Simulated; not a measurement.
# In2Pt (Damiaoite) (Fm-3m): a series of runs

The runs below take In2Pt (Damiaoite) through single point, equation of state, with LDA.

Program: an electronic-structure code. These are calculated values, not measurements. Logs are shortened: lines on timing, memory, paths and dates and some standing lists are left out, and cuts for length are marked.

### Step 1. The structure

It takes space group Fm-3m (No. 225, cubic). The conventional cell has a = 6.364 Å, b = 6.364 Å, c = 6.364 Å, α = 90.00°, β = 90.00°, γ = 90.00°. Pt (site symmetry m-3m) has 8 In at 2.76 Å as nearest neighbours. In (site symmetry -43m) has 4 Pt at 2.76 Å as nearest neighbours.

### Step 2. Single point, LDA, 20.19 Å³/atom (volume scaled by 0.94)

The input, input.yaml:

```yaml
crystal:
  lattice:
    - [0.0, 3.1170429979, 3.1170429979]
    - [3.1170429979, 0.0, 3.1170429979]
    - [3.1170429979, 3.1170429979, 0.0]
  atoms:
    - { symbol: Pt, position: [0.0, 0.0, 0.0] }
    - { symbol: In, position: [0.75, 0.75, 0.75] }
    - { symbol: In, position: [0.25, 0.25, 0.25] }
hamiltonian:
  xc: lda
  pseudopotentials: { kind: paw }
kpoints:
  mp_grid: { grid: [7, 7, 7] }
scf:
  occupations: { method: fermi_dirac, width: 0.05 }
output:
  forces: true
  stress: true
  eigenvalues: true
  write_density: true
  write_potential: true
  elf: true
  volumetric_format: npy
```

Potentials or basis: built-in PAW.

On the command line:

```sh
> dft run input.yaml --threads 2 --pin off --max-ram 5632MiB --backend cpu --events-out ev --progress --plain --runs-dir out
```

Standard output:

```text
Warning: RAYON_NUM_THREADS=2 ignored (pool sized by the plan → 2); use --threads N
Engine: dft, aarch64-unknown-linux-gnu
Pseudopotentials: kind: paw
Pseudopotential: Pt, paw, valence charge 18, recommended cutoff 420 eV (normal), Pt.paw
Pseudopotential: In, paw, valence charge 13, recommended cutoff 420 eV (normal), In.paw
Functional definition: SPW92
  exchange = slater_x
  correlation = pw_c
Crystal: 3 atoms, lattice volume = 60.570 Å³
Basis set: ecut = 420 eV, 1243 PW (Γ)
Bands: 27, of which v1, the nominal top of the filled ones, is band 22 counted from 1 (21 counted from 0)
Symmetry: 48 space group operations
Space group: Fm-3m (ITA 225), of the structure as read, at distance tolerance 3.9e-5 Å
k-points: 20 of 343
Non-local potential: Pt, projectors of the file, l = 0: 3, l = 1: 2, l = 2: 2, l = 3: 1
Non-local potential: In, projectors of the file, l = 0: 2, l = 1: 2, l = 2: 2, l = 3: 2
PAW form: soft (Blöchl's): semilocal exchange-correlation on the pseudo side does not see the compensation charge
PAW frozen core: Pt, regenerated for the run's functional, and the local potential with it (the file was generated under x = pbe(κ = 0.804, μ = 0.2195149727645171), c = pbe(β = 0.06672455060314922))
PAW frozen core: In, regenerated for the run's functional, and the local potential with it (the file was generated under x = pbe(κ = 0.804, μ = 0.2195149727645171), c = pbe(β = 0.06672455060314922))
PAW one-centre angular grid: Pt, 590 points (default); XC on 64 Gauss nodes
PAW one-centre angular grid: In, 590 points (default); XC on 64 Gauss nodes
Initial density: superposition of atomic densities (neutral atoms: chi_scale 0, normalization atom), corrected by the library's trained network
Initial wavefunctions: pseudopotential atomic-orbital guess
Functional: x = slater, c = lda
SCF iter   1: F=—  HF=-23160.800074 eV  |F-HF|=—  |Δ(HF+E_count)|=         —  Δρ=9.05e-3  dr2=3.14e-2  ethr=1.77e-3  ⟨swp⟩=6.2  Hψ=2271  notcnv=0
preconditioner: auto → LDOS  [metal: Δε(μ)=0.110 eV  Ē_g=14.348 eV  σ=0.050 eV  W_gap=0.48  n_scr=14 (ndim 8)  ℏωp=28.6 eV  f_vac=0.028  D(μ)=1.92/eV (n_scr^D=14)  β→1.0]
SCF iter   2: F=—  HF=-23160.797366 eV  |F-HF|=—  |Δ(HF+E_count)|=   2.71e-3  Δρ=5.96e-3  dr2=1.57e-2  ethr=7.13e-5  ⟨swp⟩=2.0  Hψ=1148  notcnv=0  defer=12
SCF iter   3: F=—  HF=-23160.789645 eV  |F-HF|=—  |Δ(HF+E_count)|=   7.72e-3  Δρ=8.09e-4  dr2=2.83e-4  ethr=3.57e-5  ⟨swp⟩=2.0  Hψ=976  notcnv=0  defer=12
SCF iter   4: F=—  HF=-23160.789569 eV  |F-HF|=—  |Δ(HF+E_count)|=   7.65e-5  Δρ=1.04e-4  dr2=9.17e-6  ethr=6.43e-7  ⟨swp⟩=2.0  Hψ=736  notcnv=0  defer=12
SCF iter   5: F=—  HF=-23160.789561 eV  |F-HF|=—  |Δ(HF+E_count)|=   8.09e-6  Δρ=3.47e-5  dr2=6.47e-7  ethr=2.09e-8  ⟨swp⟩=2.0  Hψ=689  notcnv=0  defer=12
SCF iter   6: F=-23160.789560 eV  HF=-23160.789560 eV  |F-HF|=1.71e-9  |Δ(HF+E_count)|=   1.58e-7  Δρ=4.70e-6  dr2=1.43e-8  ethr=2.27e-10  ⟨swp⟩=10.5  Hψ=3823  notcnv=0
SCF 1 converged in 6 iterations: F = -23160.789560 eV  dr2 = 1.43e-8
SCF converged after 6 iterations
Free energy (F): -23160.789560 eV
Harris-Foulkes:  -23160.789560 eV  (|F-HF|=1.71e-9)
Internal energy: -23160.774785 eV  (E = F + TS)
E sigma→0 (E₀):  -23160.782173 eV
Entropy (-TS):   -0.014775 eV (-4.925 meV/atom)
Fermi energy:    14.401173 eV
--- Per-component energies (eV) ---
  E_band       = -232.047755
  E_kinetic    = 1134.324993
  E_local      = -4189.610170  (includes V_loc(G=0)·N_el)
  E_nonlocal   = 947.216463
  E_hartree    = 1645.348446
  E_xc         = -690.974748
  E_vxc        = -509.574363  (∫ρ·V_xc dr)
  E_paw        = -17210.467999  (= ΣΔE_a)
  E_vpaw       = -905.099939  (= ΣTr[D̂ρ^β])
  E_aug_tail   = 0.000216  (compensation charges beyond the density's cutoff)
  E_ewald      = -4797.644929
  E_core_change = 1.032942  (= ΣΔE_core)
  E_smearing   = -0.014775  (= −TS)
  E_closure    = 0.000000  (closes the sum)
  Σ components = -23160.789560   (vs F -23160.789560, Δ=0.00e0)
--- Forces (eV/Å), atoms counted from 1 ---
  atom   1  Pt    -0.00000000     0.00000000     0.00000000
  atom   2  In    -0.00000000     0.00000000     0.00000000
  atom   3  In    -0.00000000    -0.00000000    -0.00000000
  max |Σ_I F_I| component: 8.33e-17 eV/Å
--- Stress (GPa, compression-positive) ---
        4.994308       0.000000      -0.000000
       -0.000000       4.994308       0.000000
        0.000000       0.000000       4.994308
  P = ⅓ Tr σ = 4.9943 GPa (49.943 kbar)
--- Band table (eV; the first three rows and the last of 20) ---
  k-point 0: bands = ["-84.1905", "-38.3509", "-38.3509", "-38.3509", "-0.4141", "-0.4141", "-0.1869", "-0.1869", "-0.1869", "0.2013", "0.2013", "0.2013", "0.4863", "0.4863", "3.9280", "9.8599", "9.8599", "9.8599", "11.3853", "11.3853", "15.6623", "19.1087", "19.1087", "19.1087", "19.4247", "19.4247", "19.4247"]
  k-point 1: bands = ["-84.1905", "-38.3511", "-38.3509", "-38.3509", "-0.3714", "-0.3714", "-0.1905", "-0.1674", "-0.1674", "0.1836", "0.1836", "0.1949", "0.4373", "0.4373", "4.2037", "9.5392", "9.9713", "9.9713", "11.3303", "11.3303", "15.3900", "16.9234", "17.9656", "17.9656", "19.7968", "19.9591", "19.9591"]
  k-point 2: bands = ["-84.1905", "-38.3515", "-38.3509", "-38.3509", "-0.2519", "-0.2519", "-0.1719", "-0.1130", "-0.1130", "0.1327", "0.1327", "0.1489", "0.3051", "0.3051", "4.9959", "8.8456", "10.1984", "10.1984", "11.2722", "11.2722", "13.1110", "16.8017", "16.8017", "17.2102", "18.9546", "19.7274", "19.7274"]
  k-point 19: bands = ["-84.1905", "-38.3516", "-38.3514", "-38.3510", "-0.2061", "-0.2035", "-0.1891", "-0.0874", "0.0220", "0.0328", "0.0758", "0.1633", "0.1990", "0.2625", "7.9524", "8.2809", "9.4566", "10.1167", "11.0618", "11.2545", "11.7714", "12.0553", "13.5707", "18.3430", "20.3049", "20.8863", "21.9619"]
```

It took 1.6 s on 2 threads of Arm Neoverse V1, shared host; peak memory 0.33 GiB.

What came out:

```yaml
Free_energy: -23160.7896 eV
Pressure: 5.0 GPa
Band_gap_on_the_k_mesh: none (metal or under the smearing width)
```

Caveat: the PAW data sets come from PBE, with cores solved anew for the run's functional, which leaves a small shift of forces and pressure.

### Step 3. Single point, LDA, 20.62 Å³/atom (volume scaled by 0.96)

Changes to input.yaml since step 2:

```diff
@@ -2,5 +2,5 @@
   lattice:
-    - [0.0, 3.1170429979, 3.1170429979]
-    - [3.1170429979, 0.0, 3.1170429979]
-    - [3.1170429979, 3.1170429979, 0.0]
+    - [0.0, 3.1389947282, 3.1389947282]
+    - [3.1389947282, 0.0, 3.1389947282]
+    - [3.1389947282, 3.1389947282, 0.0]
   atoms:
@@ -20,5 +20 @@
   eigenvalues: true
-  write_density: true
-  write_potential: true
-  elf: true
-  volumetric_format: npy
```

Potentials or basis: built-in PAW.

On the command line:

```sh
> dft run input.yaml --threads 2 --pin off --max-ram 5632MiB --backend cpu --events-out ev --progress --plain --runs-dir out
```

It took 1.2 s on 2 threads of Arm Neoverse V1, shared host; peak memory 0.33 GiB.

It converged, with:

```
Free energy            : -23160.8179 eV
Pressure               : 2.1 GPa
Band gap on the k mesh : none (metal or under the smearing width)
```

Caveat: the PAW data sets come from PBE, with cores solved anew for the run's functional, which leaves a small shift of forces and pressure.

### Step 4. Single point, LDA, 21.05 Å³/atom (volume scaled by 0.98)

Changes to input.yaml since step 3:

```diff
@@ -2,5 +2,5 @@
   lattice:
-    - [0.0, 3.1389947282, 3.1389947282]
-    - [3.1389947282, 0.0, 3.1389947282]
-    - [3.1389947282, 3.1389947282, 0.0]
+    - [0.0, 3.1606436518, 3.1606436518]
+    - [3.1606436518, 0.0, 3.1606436518]
+    - [3.1606436518, 3.1606436518, 0.0]
   atoms:
@@ -20 +20,5 @@
   eigenvalues: true
+  write_density: true
+  write_potential: true
+  elf: true
+  volumetric_format: npy
```

On the command line:

```sh
> dft run input.yaml --threads 2 --pin off --max-ram 5632MiB --backend cpu --events-out ev --progress --plain --runs-dir out
```

Run time: 1.7 s. Hardware: 2 threads of Arm Neoverse V1, shared host; peak memory 0.33 GiB.

Results (log left out):

| Quantity | Value |
| --- | --- |
| Free energy | -23160.8246 eV |
| Pressure | -0.4 GPa |
| Band gap on the k mesh | none (metal or under the smearing width) |

Caveat: the PAW data sets come from PBE, with cores solved anew for the run's functional, which leaves a small shift of forces and pressure.

### Step 5. Single point, LDA, 21.48 Å³/atom

Changes to input.yaml since step 4:

```diff
@@ -2,5 +2,5 @@
   lattice:
-    - [0.0, 3.1606436518, 3.1606436518]
-    - [3.1606436518, 0.0, 3.1606436518]
-    - [3.1606436518, 3.1606436518, 0.0]
+    - [0.0, 3.182, 3.182]
+    - [3.182, 0.0, 3.182]
+    - [3.182, 3.182, 0.0]
   atoms:
@@ -20,5 +20 @@
   eigenvalues: true
-  write_density: true
-  write_potential: true
-  elf: true
-  volumetric_format: npy
```

On the command line:

```sh
> dft run input.yaml --threads 2 --pin off --max-ram 5632MiB --backend cpu --events-out ev --progress --plain --runs-dir out
```

It took 1.3 s on 2 threads of Arm Neoverse V1, shared host; peak memory 0.33 GiB.

It converged, with:

```
Free energy            : -23160.8121 eV
Pressure               : -2.6 GPa
Band gap on the k mesh : none (metal or under the smearing width)
```

Caveat: the PAW data sets come from PBE, with cores solved anew for the run's functional, which leaves a small shift of forces and pressure.

### Step 6. Single point, LDA, 21.91 Å³/atom (volume scaled by 1.02)

Changes to input.yaml since step 5:

```diff
@@ -2,5 +2,5 @@
   lattice:
-    - [0.0, 3.182, 3.182]
-    - [3.182, 0.0, 3.182]
-    - [3.182, 3.182, 0.0]
+    - [0.0, 3.2030734618, 3.2030734618]
+    - [3.2030734618, 0.0, 3.2030734618]
+    - [3.2030734618, 3.2030734618, 0.0]
   atoms:
```

Potentials or basis: built-in PAW.

On the command line:

```sh
> dft run input.yaml --threads 2 --pin off --max-ram 5632MiB --backend cpu --events-out ev --progress --plain --runs-dir out
```

Run time: 1.3 s. Hardware: 2 threads of Arm Neoverse V1, shared host; peak memory 0.33 GiB.

It converged, with:

```
Free energy            : -23160.7828 eV
Pressure               : -4.6 GPa
Band gap on the k mesh : none (metal or under the smearing width)
```

Caveat: the PAW data sets come from PBE, with cores solved anew for the run's functional, which leaves a small shift of forces and pressure.

### Step 7. Single point, LDA, 22.34 Å³/atom (volume scaled by 1.04)

Changes to input.yaml since step 6:

```diff
@@ -2,5 +2,5 @@
   lattice:
-    - [0.0, 3.2030734618, 3.2030734618]
-    - [3.2030734618, 0.0, 3.2030734618]
-    - [3.2030734618, 3.2030734618, 0.0]
+    - [0.0, 3.223873223, 3.223873223]
+    - [3.223873223, 0.0, 3.223873223]
+    - [3.223873223, 3.223873223, 0.0]
   atoms:
```

On the command line:

```sh
> dft run input.yaml --threads 2 --pin off --max-ram 5632MiB --backend cpu --events-out ev --progress --plain --runs-dir out
```

Run time: 1.3 s. Hardware: 2 threads of Arm Neoverse V1, shared host; peak memory 0.34 GiB.

Results (log left out):

| Quantity | Value |
| --- | --- |
| Free energy | -23160.7387 eV |
| Pressure | -6.3 GPa |
| Band gap on the k mesh | none (metal or under the smearing width) |

Caveat: the PAW data sets come from PBE, with cores solved anew for the run's functional, which leaves a small shift of forces and pressure.

### Step 8. Single point, LDA, 22.77 Å³/atom (volume scaled by 1.06)

Changes to input.yaml since step 7:

```diff
@@ -2,5 +2,5 @@
   lattice:
-    - [0.0, 3.223873223, 3.223873223]
-    - [3.223873223, 0.0, 3.223873223]
-    - [3.223873223, 3.223873223, 0.0]
+    - [0.0, 3.2444080009, 3.2444080009]
+    - [3.2444080009, 0.0, 3.2444080009]
+    - [3.2444080009, 3.2444080009, 0.0]
   atoms:
```

On the command line:

```sh
> dft run input.yaml --threads 2 --pin off --max-ram 5632MiB --backend cpu --events-out ev --progress --plain --runs-dir out
```

Run time: 1.4 s. Hardware: 2 threads of Arm Neoverse V1, shared host; peak memory 0.34 GiB.

Results (log left out):

- Free energy: -23160.6817 eV
- Pressure: -7.8 GPa
- Band gap on the k mesh: none (metal or under the smearing width)

Caveat: the PAW data sets come from PBE, with cores solved anew for the run's functional, which leaves a small shift of forces and pressure.

### Step 9. Equation of state, LDA

Potentials or basis: built-in PAW.

No new run: the results of the series are fitted here.

What came out:

```yaml
Equilibrium_volume: 20.97 Å³/atom
Bulk_modulus: 119 GPa
Pressure_derivative_of_the_bulk_modulus: 5.3
```

Energy against volume, from the lowest point:
| volume (Å³/atom) | energy (meV/atom) |
| --- | --- |
| 20.190 | 11.68 |
| 20.620 | 2.24 |
| 21.049 | 0.00 |
| 21.479 | 4.16 |
| 21.908 | 13.95 |
| 22.338 | 28.63 |
| 22.767 | 47.64 |

Spin-orbit coupling is left out, which matters for the levels of Pt. Zero-point motion and thermal expansion aren't in these numbers.
